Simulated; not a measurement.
# La3In under changes of volume

One of the cells (33.358 Å³/atom); the others are scaled copies at fixed shape and fractional positions:

```
CELL_PARAMETERS angstrom
5.11000 0.00000 0.00000
0.00000 5.11000 0.00000
0.00000 0.00000 5.11000
ATOMIC_POSITIONS crystal
La 0.50000 0.50000 0.00000
La 0.50000 0.00000 0.50000
La 0.00000 0.50000 0.50000
In 0.00000 0.00000 0.00000
```

| Property | Result |
| --- | --- |
| Program | unnamed code |
| Functional | PBEsol |
| Potentials or basis | built-in PAW |
| Cutoff | 420 eV (not typed: the program's choice for these potentials) |
| k mesh | 5 × 5 × 5 |
| Occupations | fermi-dirac, width 0.05 eV |
| Spin | no spin polarisation |

```csv
volume (Å³/atom),energy over the lowest point (meV/atom),pressure (GPa)
31.357,0.00,-0.9
32.024,5.46,-1.7
32.691,14.18,-2.5
33.358,25.82,-3.1
34.025,40.07,-3.7
34.693,?,?
35.360,75.43,-4.7
```

Q: What does the run at 34.693 Å³/atom give?

A: Energy over the lowest point 56.69 meV/atom; pressure -4.2 GPa.

Worked out: A Birch-Murnaghan fit of order 3 (a polynomial in V^(-2/3)) to the other rows has its minimum at 30.71 Å³/atom, just outside them, with B0 = V·E''(V) = 45 GPa and B' = 4.0. It gives 56.71 meV/atom at 34.693 Å³/atom, against the run's 56.69, and -dE/dV = -4.3 GPa, against -4.2.

Energies are extrapolated to zero smearing.

Caveats: the PAW data sets come from PBE, with cores solved anew for the run's functional, which leaves a small shift of forces and pressure.

Time and hardware: 7 timed runs behind this (PBEsol single point; inputs of 4 atoms) needed 2.1 to 2.7 s of wall time each (median 2.2 s), on one thread of Intel Xeon at 2.3 GHz. Launch command: `dft run input.yaml --threads 1 --pin off --max-ram 3584MiB --backend cpu --events-out ev --progress --plain --runs-dir out`. The hosts were shared, so the times are rough. The program was a development build.
